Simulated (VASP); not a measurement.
Crystal: ScF3.

```
CELL_PARAMETERS angstrom
4.01245 0.00000 0.00000
0.00000 4.01245 0.00000
0.00000 0.00000 4.01245
ATOMIC_POSITIONS crystal
Sc 0.00000 0.00000 0.00000
F 0.00000 0.00000 0.50000
F 0.00000 0.50000 0.00000
F 0.50000 0.00000 0.00000
```

```yaml
Program: VASP 6.6.1
Task: relaxation of cell and atoms
Functional: optB88-vdW
Potentials_or_basis: VASP PAW PBE potentials, release 64 (Sc_sv, F)
Cutoff: 600 eV
k_mesh: 7 × 7 × 7
Occupations: fermi-dirac, width 0.05 eV
Spin: no spin polarisation
```

At the start: pressure 2.7 GPa; volume 16.15 Å³/atom.

Question: Where does the relaxation end?

Answer: Over 3 steps the energy falls by 3.7 meV/atom and the volume is 16.60 Å³/atom (+2.8 %); space group Pm-3m (No. 221, to 0.05 Å).

Step by step:
```
step  energy change (eV)  largest force (eV/Å)  pressure (GPa)  volume (Å³)
   1              0.0000                0.0000            2.72        64.60
   2             -0.0121                0.0000           -1.11        67.20
   3             -0.0149                0.0000           -0.01        66.39
```

Final structure:
```cif
data_structure
_symmetry_space_group_name_H-M 'P 1'
_symmetry_Int_Tables_number 1
_cell_length_a 4.0492
_cell_length_b 4.0492
_cell_length_c 4.0492
_cell_angle_alpha 90.000
_cell_angle_beta 90.000
_cell_angle_gamma 90.000
_cell_volume 66.39
loop_
_atom_site_label
_atom_site_type_symbol
_atom_site_fract_x
_atom_site_fract_y
_atom_site_fract_z
_atom_site_occupancy
Sc1 Sc 0.00000 0.00000 0.00000 1
F1 F 0.00000 0.00000 0.50000 1
F2 F 0.00000 0.50000 0.00000 1
F3 F 0.50000 0.00000 0.00000 1
```

Caveat: the PAW data sets were made with another functional, which shifts forces and pressure a little.

Timing: the optB88-vdW cell relaxation behind this (4 atoms in its input) took 1.9 min on one MPI rank of Intel Xeon Platinum 8488C (Sapphire Rapids). The command was `mpirun -np 1 vasp_std > vasp.out`. The host was shared with other jobs, which can slow a run.
